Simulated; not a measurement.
## ThRu2 (MgCu2-type structure)

**What was measured.** A cell as deposited of cubic ThRu2 (space group Fd-3m), temperature not stated, from the Crystallography Open Database (1982), has a = 7.652 Å and 18.67 Å³/atom.

Computed with an electronic-structure code (plane waves, PAW, 420 eV cutoff): PBE, scalar-relativistic, no spin polarisation, Γ-centred 8×8×8 mesh, 0.05 eV Gaussian smearing. The datasets are the program's generated set soft_2.

```
Th Ru
1.0
     0.00000    3.83438    3.83438
     3.83438    0.00000    3.83438
     3.83438    3.83438    0.00000
Th Ru
2 4
Direct
  0.75000 0.75000 0.75000
  0.50000 0.50000 0.50000
  0.12500 0.12500 0.12500
  0.62500 0.12500 0.12500
  0.12500 0.62500 0.12500
  0.12500 0.12500 0.62500
```

The start was a prototype's sites filled with these elements; the Crystallography Open Database holds the compound in this structure.

The geometry was relaxed with PBE and stays fixed; the gap of the first row includes a band path, the others are on their meshes. A negative pressure means that the level wants a smaller cell.

```csv
level,k-mesh,gap (eV),P (GPa),f electrons (Löwdin),rough cost (core-min)
PBE,8×8×8,metal,0.0,0.71,–
LDA,8×8×8,metal,-10.5,0.71,0.17
r²SCAN,"8×8×8, 500 eV",metal,-2.4,0.67,0.5
```

Q: What do the gap and the pressure become under PBEsol (8×8×8)?

A: Gap zero (metallic), pressure -6.9 GPa; cost about 11 core-seconds.

Q: Give the gap and the pressure for PBE with spin–orbit coupling (8×8×8).

A: Gap zero (metallic), pressure 0.0 GPa; cost about 2 core-minutes.

**Reading the ladder.**

To first order a pressure P at this geometry moves the equilibrium volume by ΔV/V ≈ P/B0, with B0 = 173 GPa from PBE's equation of state: r²SCAN −2.40/172.7 = −1.4 %, about 18.5 Å³/atom; PBEsol −6.88/172.7 = −4.0 %, about 18.0 Å³/atom; LDA −10.46/172.7 = −6.1 %, about 17.7 Å³/atom (from 18.79). These are estimates, not relaxations, and those over 6 % overshoot where the cell shrinks, since it stiffens.

The database's cell has 18.67 Å³/atom; among these estimates PBE comes closest, with r²SCAN about as close.

The pressures rise from LDA over PBEsol to PBE. The gradient terms favour an uneven density and so weaken the binding; PBEsol's are smaller than PBE's, and LDA has none.

**Against experiment.** PBE gives 7.669 Å and 18.79 Å³/atom, +0.7 % in volume (+0.2 % in length) from the database's cell. PBE usually overestimates volumes by a few per cent.

Pressures are a third of the stress tensor's trace; costs are rough, on shared cores (Arm Neoverse V2).
